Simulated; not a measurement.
CaGa2: a run of the program with trial settings.

```yaml
crystal:
  lattice:
    - [4.2388581123, 0.0, 0.0]
    - [-2.1194290561, 3.6709588083, 0.0]
    - [0.0, 0.0, 4.41640909]
  atoms:
    - { symbol: Ca, position: [0.0, 0.0, 0.0] }
    - { symbol: Ga, position: [0.3333333333, 0.6666666667, 0.5] }
    - { symbol: Ga, position: [0.6666666667, 0.3333333333, 0.5] }
basis:
  ecutwfc: 420
kpoints:
  mp_grid: { grid: [6, 6, 4] }
hamiltonian:
  xc: pbe
scf:
  occupations: { method: tetrahedron }
  max_iter: 30
  convergence: { dr2_threshold: "1e-6 eV" }
output:
  forces: true
  stress: true
  eigenvalues: true
```

Command:

```bash
dft run input.yaml --threads 1 --pin off --max-ram 1331MiB --backend cpu --events-out ev --progress --plain --runs-dir out
```

From the log (HF is the Harris–Foulkes energy, dr2 the density residual in eV):

```text
Warning: output.forces, output.stress, relax.cell or npt_langevin: where a Kohn–Sham band that disperses or a degenerate level is filled in part under the method tetrahedron, the forces or the stress that this run publishes need not agree with its energy (scf.occupations.method in the input reference, under Limitations); prefer a smearing scheme for the forces or the stress
Warning: scf.convergence.dr2_threshold = 1e-6 eV is looser than this run's default, which is 1e-7 eV or tighter. The error in the forces grows as the threshold's square root, so leave the key out unless less accurate forces are enough
Warning: output.stress: scf.convergence.dr2_threshold = 1e-6 eV is looser than the 3e-10 eV advised for a printed stress (1e-10 eV for each atom of the cell: 3). What an SCF threshold leaves in a stress goes as its square root, and in the free energy as the threshold itself …
band count auto-derived: 23 (N_el = 36.0; filled up to band 18; 22 by the electrons, moments and atoms)
Pseudopotential: Ca, paw, valence charge 10, recommended cutoff 420 eV (normal)
Pseudopotential: Ga, paw, valence charge 13, recommended cutoff 420 eV (normal)
Crystal: 3 atoms, lattice volume = 68.722 Å³
Basis set: ecut = 420 eV, 1317 PW (Γ), exchange–correlation on 60×60×60 points (8 copies of the dense FFT grid, shifted against one another)
Bands: 23, of which v1, the nominal top of the filled ones, is band 18 counted from 1 (17 counted from 0)
Symmetry: 24 space group operations
Space group: P6/mmm (ITA 191), of the structure as read, at distance tolerance 4.1e-5 Å
k-points: 21 of 144
Initial density: superposition of atomic densities, corrected by the library's trained network
SCF iter   1: HF=-9384.326448 eV  Δρ=3.10e-3  dr2=2.18e-2
SCF iter   2: HF=-9384.324511 eV  Δρ=2.02e-3  dr2=9.41e-3
SCF iter   3: HF=-9384.323704 eV  Δρ=9.42e-4  dr2=1.29e-3
SCF iter   4: HF=-9384.323730 eV  Δρ=3.61e-4  dr2=2.03e-4
SCF iter   5: HF=-9384.324011 eV  Δρ=1.57e-4  dr2=3.01e-5
SCF iter   6: HF=-9384.323885 eV  Δρ=4.27e-5  dr2=1.74e-6
SCF iter   7: F=-9384.323906 eV  HF=-9384.323906 eV  Δρ=1.03e-5  dr2=1.00e-7
SCF 1 converged in 7 iterations: F = -9384.323906 eV  dr2 = 1.00e-7
SCF converged after 7 iterations
Stability not checked: this state was not tested for a lower state beside it, because cold or Methfessel-Paxton smearing, or corrected tetrahedra, fill the levels in a way that the test cannot read (fill_not_monotonic; see scf.lower_state_search)
Free energy (F): -9384.323906 eV
E sigma→0 (E₀):  -9384.323906 eV
Entropy (-TS):   -0.002868 eV (-0.956 meV/atom)
Fermi energy:    8.170433 eV
--- Forces (eV/Å), atoms counted from 1 ---
  atom   1  Ca     0.00000000     0.00000000     0.00000000
  atom   2  Ga    -0.00000000     0.00000000     0.00000000
  atom   3  Ga     0.00000000     0.00000000     0.00000000
--- Stress (GPa, compression-positive) ---
        1.851571      -0.000000       0.000000
       -0.000000       1.851571       0.000000
        0.000000       0.000000       0.512218
  P = ⅓ Tr σ = 1.4051 GPa (14.051 kbar)
```

Settings here are deliberately varied, not converged.

Run times: of two timed runs behind this (PBE single point; inputs of 3 atoms), the shorter took 3.5 s of wall time and the longer 3.6 s, on one thread (processor not recorded). The program was a development build.
